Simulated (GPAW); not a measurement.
Runs of GPAW 26.7.0 on Sb. The structure is trigonal, space group R-3m (No. 166). The conventional cell has a = 4.308 Å, b = 4.308 Å, c = 11.274 Å, α = 90.00°, β = 90.00°, γ = 120.00°. Around Sb (site symmetry 3m) lie 3 Sb at 2.91 Å. 

| task | level | potentials or basis | spin | cell | k mesh | cutoff (eV) | maxiter | band path | band points | spin axis theta (degrees) | spin axis phi (degrees) | grid spacing | other keys | gap on the mesh (eV) | pressure (GPa) | largest force (eV/Å) |
| --- | --- | --- | --- | --- | --- | --- | --- | --- | --- | --- | --- | --- | --- | --- | --- | --- |
| band structure | LDA | the program's PAW data sets (release 1.2.1) made for this functional, pw | SOC, no magnetisation | as given | 5 × 5 × 5 | 600 | 150 | GLB1,BZGX,QFP1Z,LP | 60 | 0 | 0 | - | - | 0.28 | (b) | 0.13 |
| band structure | TPSS | GPAW PAW data sets (gpaw-data 1.2.1), pw | SOC, no magnetisation | as given | 5 × 5 × 5 | 600 | 150 | GLB1,BZGX,QFP1Z,LP | 100 | 0 | 0 | - | - | 0.28 | 1.5 | 0.06 |
| atomic charges | PBE | GPAW PAW data sets (gpaw-data 1.2.1), fd | off | as given | 8 × 8 × 8 | - | 100 | - | - | - | - | 0.16 Å | several, not listed | none | - | 0.13 |
| relaxation of cell and atoms | OLYP+D4 | PAW data sets generated in the run's folder for this functional, pw | off | relaxed | 5 × 5 × 5 | 600 | 150 | - | - | - | - | - | - | 0.25 | 0.0 | 0.01 |
| phonons | optB88-vdW | GPAW PAW data sets (gpaw-data 1.2.1), pw | off | atoms relaxed | 8 × 8 × 8 | 510 | 150 | - | - | - | - | - | - | none | - | - |
| relaxation of cell and atoms | PBEsol | PAW data sets generated in the run's folder for this functional, pw | off | relaxed to 2 GPa | 5 × 5 × 5 | 600 | 150 | - | - | - | - | - | - | (a) | 2.1 | 0.02 |

Alike in all rows: smearing fermi-dirac 0.05 eV.

Estimate the missing entries.

(a) 0.37; (b) -1.6.

Caveats: spin-orbit coupling was added after a scalar SCF, so levels and gaps hold it while energy, forces, pressure and moments don't (some runs); this program's spin-orbit splittings come out too wide for heavy elements (some runs); the mesh misses the band edges, which the band path finds closer together (some runs); the PAW data sets were made with another functional, which shifts forces and pressure a little (some runs); the real-space grid changes only in steps as the cell moves (some runs); spin-orbit coupling is left out, which moves the levels of the heavy elements (some runs); an odd mesh through Γ misses points on the zone boundary, where band edges often lie (some runs).

A k mesh can miss the band edges, and rows without SOC leave out spin-orbit coupling on Sb.

A gap of «none» marks a metal or a gap under the smearing width.

Timing: 6 timed runs behind this took 62 s to 6.5 min of wall time each (median 2.6 min), on one thread of Arm Neoverse V1 or Arm Neoverse V2. For example: LDA band structure (2 atoms), 62 s; PBEsol cell relaxation (2 atoms), 86 s; OLYP+D4 cell relaxation (2 atoms), 1.8 min; optB88-vdW phonon run, 6.3 min; TPSS band structure (2 atoms), 6.5 min. The times give a sense of scale, and aren't a controlled comparison. The hosts were shared, so the times are rough.
